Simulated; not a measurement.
InF3 (started from an entry of an open crystallographic database) was relaxed with 4 functionals in a plane-wave code, cell and atoms free, the symmetry of the start kept (meshes: PBE 6×6×6, r2SCAN 6×6×6, PBEsol 6×6×6, LDA 6×6×6). Calculated for a static, non-magnetic cell.

The PBE result:
```cif
data_structure
_symmetry_space_group_name_H-M 'R-3c:H'
_symmetry_Int_Tables_number 167
_cell_length_a 5.5765
_cell_length_b 5.5765
_cell_length_c 14.5928
_cell_angle_alpha 90.000
_cell_angle_beta 90.000
_cell_angle_gamma 120.000
_cell_volume 393.00
loop_
_atom_site_label
_atom_site_type_symbol
_atom_site_symmetry_multiplicity
_atom_site_Wyckoff_symbol
_atom_site_fract_x
_atom_site_fract_y
_atom_site_fract_z
_atom_site_occupancy
In1 In 6 b 0.00000 0.00000 0.00000 1
F1 F 18 e 0.60638 0.00000 0.25000 1
```

Space group R-3c (No. 167), trigonal; a = 5.576 Å, c = 14.593 Å in the conventional setting, 16.37 Å³ an atom. In is surrounded by 6 F at 2.10 Å; F is surrounded by 2 In at 2.10 Å.

Problem. Order the functionals by the relaxed volume, smallest first.
A. PBE
B. LDA
C. r2SCAN
D. PBEsol

Solution. B (13.60 Å³/atom), C (14.78 Å³/atom), D (15.32 Å³/atom), A (16.37 Å³/atom).

Problem. What lattice does PBEsol give?

Solution. a = 5.419 Å, c = 14.461 Å; the volume differs by -6.4 % from PBE's. In is surrounded by 6 F at 2.08 Å; F is surrounded by 2 In at 2.08 Å.

Problem. What lattice does LDA give?

Solution. a = 5.093 Å, c = 14.536 Å; the volume differs by -16.9 % from PBE's. In is surrounded by 6 F at 2.06 Å; F is surrounded by 2 In at 2.06 Å.

Problem. Held at the r2SCAN cell, what mean stress do LDA and PBE find, and does its sign point to their own minimum?

Solution. Yes. LDA -3.56 GPa, and its relaxed volume is -8.0 % from r2SCAN's; PBE +4.71 GPa, and its relaxed volume is +10.8 % from r2SCAN's. Compression counts positive, so a positive stress asks for a larger cell.

Wall-clock times with 8 atoms in the input: LDA single point, 3.1 s; PBE band structure, 4.3 s; PBEsol relaxation, 23 s; PBE relaxation, 27 s; LDA relaxation, 31 s; r2SCAN relaxation, 53 s. They ran on 4 threads of Arm Neoverse V1. Launch command: `dft run input.yaml --threads 4 --pin off --max-ram 7372MiB --backend cpu --events-out ev --progress --plain --runs-dir out`. This isn't a like-for-like benchmark. The hosts were shared with other jobs. The program was a development build.
